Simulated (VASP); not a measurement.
SnS2:

```xyz
6
Lattice="3.6758 0.0000 0.0000 -1.8379 3.1834 0.0000 0.0000 0.0000 12.3389" Properties=species:S:1:pos:R:3 pbc="T T T"
Sn    0.0000    2.1223    7.7120
Sn    1.8379    1.0611    1.5425
S     1.8379    1.0611    9.1728
S     0.0000    2.1223    3.0034
S     0.0000    0.0000    0.0813
S     0.0000    0.0000    6.2508
```

Measurements of this composition are mostly on another form, of space group No. 164.

```yaml
Program: VASP 6.6.1
Task: relaxation of cell and atoms
Functional: PBE
Dispersion: D3(BJ)
Potentials_or_basis: VASP PAW PBE potentials, release 64 (Sn_d, S)
Cutoff: 600 eV
k_mesh: 9 × 9 × 4
Occupations: gaussian, width 0.02 eV
Spin: no spin polarisation
```

At the start: pressure -0.0 GPa; volume 24.06 Å³/atom.

**Question.** Where does the relaxation end?

**Answer.** Over 19 steps the energy falls by 7.6 meV/atom and the volume is 22.64 Å³/atom (-5.9 %); space group P6_3mc (No. 186, to 0.05 Å).

The path:
```
step  energy change (eV)  largest force (eV/Å)  pressure (GPa)  volume (Å³)
   1              0.0000                0.2316           -0.02       144.39
   2             -0.0075                0.0948           -0.46       144.33
   3             -0.0086                0.0198           -0.69       144.30
   4             -0.0137                0.0348           -0.33       143.02
   5             -0.0167                0.0565            0.22       141.16
   6             -0.0229                0.0576            0.22       140.43
   7             -0.0375                0.0654            0.25       138.22
   8             -0.0419                0.0849            0.51       133.73
   9             -0.0447                0.0843            0.38       135.49
  10             -0.0421                0.1223           -0.60       136.86
  11             -0.0458                0.0199            0.01       135.91
  12             -0.0458                0.0103           -0.03       135.97
  13             -0.0458                0.0089           -0.06       135.98
  14             -0.0458                0.0156            0.06       135.76
  15             -0.0458                0.0110            0.01       135.84
  16             -0.0458                0.0112            0.02       135.83
  17             -0.0458                0.0109            0.02       135.84
  18             -0.0458                0.0056            0.00       135.82
  19             -0.0458                0.0047            0.00       135.82
```

Final structure:
```
CELL_PARAMETERS angstrom
3.66613 0.00000 0.00000
-1.83307 3.17496 0.00000
0.00000 0.00000 11.66877
ATOMIC_POSITIONS crystal
Sn 0.33333 0.66667 0.62509
Sn 0.66667 0.33333 0.12509
S 0.66667 0.33333 0.75170
S 0.33333 0.66667 0.25170
S 0.00000 0.00000 0.99821
S 0.00000 0.00000 0.49821
```

Time and hardware: the PBE+D3(BJ) cell relaxation behind this (6 atoms in its input) took 25 min (wall time) on one MPI rank of Intel Xeon 6975P-C (Granite Rapids). Command: `mpirun -np 1 vasp_std > vasp.out`. The host was shared with other jobs.
